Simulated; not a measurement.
**Si: single point with PBE**

Crystal: Si.

```
CELL_PARAMETERS angstrom
0.00000 2.72185 2.72185
2.72185 0.00000 2.72185
2.72185 2.72185 0.00000
ATOMIC_POSITIONS crystal
Si 0.50000 0.50000 0.50000
Si 0.75000 0.75000 0.75000
```

```yaml
Program: an electronic-structure code
Task: single point
Functional: PBE
Potentials_or_basis: built-in PAW
Cutoff: "420 eV (not typed: the program's choice for these potentials)"
k_mesh: 8 × 8 × 8
Occupations: gaussian, width 0.02 eV
Spin: no spin polarisation
```

```yaml
Pressure: 1.3 GPa
Band_gap_on_the_k_mesh: 0.63 eV, indirect (least direct gap 2.56 eV)
```

Levels at points of the mesh, in eV from the valence-band top:
```csv
k point,band 2,band 3,band 4,band 5,band 6,band 7
"(0.00, 0.00, 0.00)",0.00,0.00,0.00,2.56,2.56,2.56
"(0.00, 0.00, -0.50)",-6.94,-1.19,-1.19,1.51,3.34,3.34
"(0.00, -0.50, -0.50)",-7.79,-2.83,-2.83,0.72,0.72,10.04
```

Wall time 0.77 s on 2 threads of Intel(R) Xeon(R) Processor @ 2.70GHz, with other jobs on the host, peak memory 0.3 GiB.

A k mesh can miss the band edges.
